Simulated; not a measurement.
**YB₂, a database entry at a rescaled volume**

```
CELL_PARAMETERS angstrom
3.33073 0.00000 0.00000
-1.66536 2.88449 0.00000
0.00000 0.00000 3.88247
ATOMIC_POSITIONS crystal
Y 0.00000 0.00000 0.00000
B 0.33330 0.66670 0.50000
B 0.66660 0.33330 0.50000
```

Method: PBE, collinear spin; PAW, plane waves to 420 eV, 8×8×6 Γ-centred mesh, methfessel-paxton occupations (width 0.0446 eV), atoms fixed.

The state carries no moments; the state need not be the lowest.

- Charges: Bader charges in e: Y +1.57, B -0.78. In the mean Y gives up most and B takes most.
- Forces: Nearly at rest: the largest force is 0.001 eV/Å.
- Electronic structure: It is a metal, with about 1.1 states/eV a cell as the mean within 0.25 eV of the Fermi level, mostly Y d (62 %) and B p (35 %).
- Stress: The pressure is -4.4 GPa (compression positive), so with the atoms held at these fractions the cell would first shrink. The principal stresses -4.9, -4.9, -3.3 GPa differ, so its shape would change too.

Origin: a database entry at a rescaled volume.

The run behind this (3 atoms in its input) took 34 s of wall time on one thread (processor not recorded). The program was a development build.
